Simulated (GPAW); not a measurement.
The system is TePb.

```
Pb Te
1.0
     0.00000    3.23100    3.23100
     3.23100    0.00000    3.23100
     3.23100    3.23100    0.00000
Pb Te
1 1
Direct
  0.00000 0.00000 0.00000
  0.50000 0.50000 0.50000
```

| Quantity | Value |
| --- | --- |
| Program | GPAW 26.7.0 |
| Task | relaxation of cell and atoms |
| Functional | PBEsol |
| Dispersion | D3(BJ)+ATM |
| Potentials or basis | PAW data sets generated in the run's folder for this functional |
| Cutoff | 600 eV |
| Basis | pw |
| k mesh | 7 × 7 × 7 |
| Occupations | fermi-dirac, width 0.05 eV |
| Spin | no spin polarisation |

At the start: pressure -2.4 GPa; volume 33.73 Å³/atom.

Task: Where does the relaxation end?

Result: Over 4 steps the energy falls by 14.7 meV/atom and the volume is 31.90 Å³/atom (-5.4 %); space group Fm-3m (No. 225, to 0.05 Å).

The path:
| step | energy change (eV) | largest force (eV/Å) | pressure (GPa) | volume (Å³) |
| --- | --- | --- | --- | --- |
| 1 | 0.0000 | 0.0000 | -2.45 | 67.46 |
| 2 | -0.0103 | 0.0000 | -2.01 | 66.72 |
| 3 | -0.0292 | 0.0000 | 0.18 | 63.56 |
| 4 | -0.0293 | 0.0000 | -0.01 | 63.81 |

Final structure:
```
Pb Te
1.0
     0.00000    3.17163    3.17163
     3.17163    0.00000    3.17163
     3.17163    3.17163    0.00000
Pb Te
1 1
Direct
  0.00000 0.00000 0.00000
  0.50000 0.50000 0.50000
```

Caveat: the real-space grid changes only in steps as the cell moves.

The GPAW run behind this (2 atoms in its input) took 79 s of wall time on one thread of Arm Neoverse V1. The host was shared with other jobs.
